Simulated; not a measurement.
**Ta₂Sn₂O₇ — ¹⁸¹Ta nuclear quadrupole resonance**

Cell: an entry of the Crystallography Open Database (COD), ions relaxed with r2SCAN at fixed cell.

```cif
data_Ta2Sn2O7
_symmetry_space_group_name_H-M 'Fd-3m:1'
_symmetry_Int_Tables_number 227
_cell_length_a 10.4700
_cell_length_b 10.4700
_cell_length_c 10.4700
_cell_angle_alpha 90.000
_cell_angle_beta 90.000
_cell_angle_gamma 90.000
loop_
_atom_site_label
_atom_site_type_symbol
_atom_site_symmetry_multiplicity
_atom_site_Wyckoff_symbol
_atom_site_fract_x
_atom_site_fract_y
_atom_site_fract_z
Ta Ta 16 d 0.1250 0.1250 0.6250
Sn Sn 16 c 0.6250 0.6250 0.1250
O9 O 8 a 0.5000 0.5000 0.0000
O11 O 48 f 0.1902 0.5000 0.0000
```

One atom of each set is listed; the run and its k-mesh use a cell of 22 atoms with edges of 7.40, 7.40, 7.40 Å.

Level of theory: DFT, r2SCAN, plane waves and PAW, scalar-relativistic, 500 eV cutoff, Γ-centred 4×4×4 k-points, Fermi–Dirac smearing 0.01 eV.

¹⁸¹Ta: I = 7/2, Q = 3170 mb (year-2017 value). Static lattice, zero field.

**Question.** Predict the zero-field ¹⁸¹Ta lines of each site.

**Answer.** For I = 7/2 and η = 0 the lines are |C_Q|/14 times 1, 2 and 3; η shifts the lowest up most.

```json
{"site": "Ta", "atoms": "4", "V_zz (10²¹ V/m²)": "3.56", "C_Q (MHz)": "273", "η": "0.00", "line frequencies (MHz)": "19.5, 39.0, 58.5"}
```

An axis of threefold or higher order runs through Ta, so V_zz lies along it and η is zero.

At this cell the r2SCAN pressure is 8 GPa, so with r2SCAN the cell would grow if it were relaxed. Without spin–orbit coupling the gradients at and beside Ta can be off by some per cent, at some sites by more. With these PAW files V_zz is typically within 2 to 3 % of all-electron values, but misses above 10 % occur on Ta.

Cost: the run behind this (22 atoms in its input) took 92 s of wall time on 4 threads of Arm Neoverse N1, with a peak memory of 2 GiB. Launch command: `dft run input.yaml --threads 4 --pin off --max-ram 8192MiB --backend cpu --events-out ev --progress --plain --runs-dir out`. The host was shared with other jobs. The program was a development build.
